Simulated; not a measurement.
The system is Te3As2 (Kalgoorlieite).

```
CELL_PARAMETERS angstrom
7.17865 -2.00995 0.00000
7.17865 2.00995 0.00000
-0.88117 0.00000 9.85970
ATOMIC_POSITIONS crystal
Te 0.62560 0.62560 0.96450
Te 0.37440 0.37440 0.03550
Te 0.22230 0.22230 0.66100
Te 0.77770 0.77770 0.33900
Te 0.97110 0.97110 0.71320
Te 0.02890 0.02890 0.28680
As 0.38670 0.38670 0.55940
As 0.61330 0.61330 0.44060
As 0.79740 0.79740 0.85920
As 0.20260 0.20260 0.14080
```

- Program: an electronic-structure code
- Task: relaxation of cell and atoms
- Functional: PBEsol
- Potentials or basis: built-in PAW
- Cutoff: 420 eV (not typed: the program's choice for these potentials)
- k mesh: 7 × 7 × 3
- Occupations: fermi-dirac, width 0.05 eV
- Spin: no spin polarisation

At the start: volume 28.45 Å³/atom.

Q: How do energy, volume and symmetry change on relaxing?

A: It ends after 8 steps and the volume is 27.54 Å³/atom (-3.2 %); space group C2/m (No. 12, to 0.05 Å).

The path:
```
step  energy change (eV)  largest force (eV/Å)  volume (Å³)
   1              0.0000                0.1576       284.53
   2             -0.0180                0.1474       269.85
   3             -0.0454                0.0625       276.72
   4             -0.0480                0.0471       275.92
   5             -0.0488                0.0248       276.28
   6             -0.0498                0.0159       275.44
   7             -0.0500                0.0090       275.41
   8             -0.0484                0.0090       275.41
```

Final structure:
```
Te As
1.0
     7.07161   -2.01265   -0.05820
     7.07161    2.01265   -0.05820
    -0.94797    0.00000    9.68317
Te As
6 4
Direct
  0.62336 0.62336 0.96169
  0.37664 0.37664 0.03831
  0.21842 0.21842 0.65933
  0.78158 0.78158 0.34067
  0.97082 0.97082 0.71455
  0.02918 0.02918 0.28545
  0.38472 0.38472 0.55213
  0.61528 0.61528 0.44787
  0.79961 0.79961 0.85866
  0.20039 0.20039 0.14134
```

Caveat: the plane-wave basis is chosen anew once the cell has moved, so the energies of steps on either side of that aren't comparable; the PAW data sets come from PBE, with cores solved anew for the run's functional, which leaves a small shift of forces and pressure.

Run time: the PBEsol cell relaxation behind this (10 atoms in its input) took 2.4 min on 4 threads of Arm Neoverse V2, with a peak memory of 1.4 GiB. Launch command: `dft run input.yaml --threads 4 --pin off --max-ram 11264MiB --backend cpu --events-out ev --progress --plain --runs-dir out`. The host was shared with other jobs. The program was a development build.
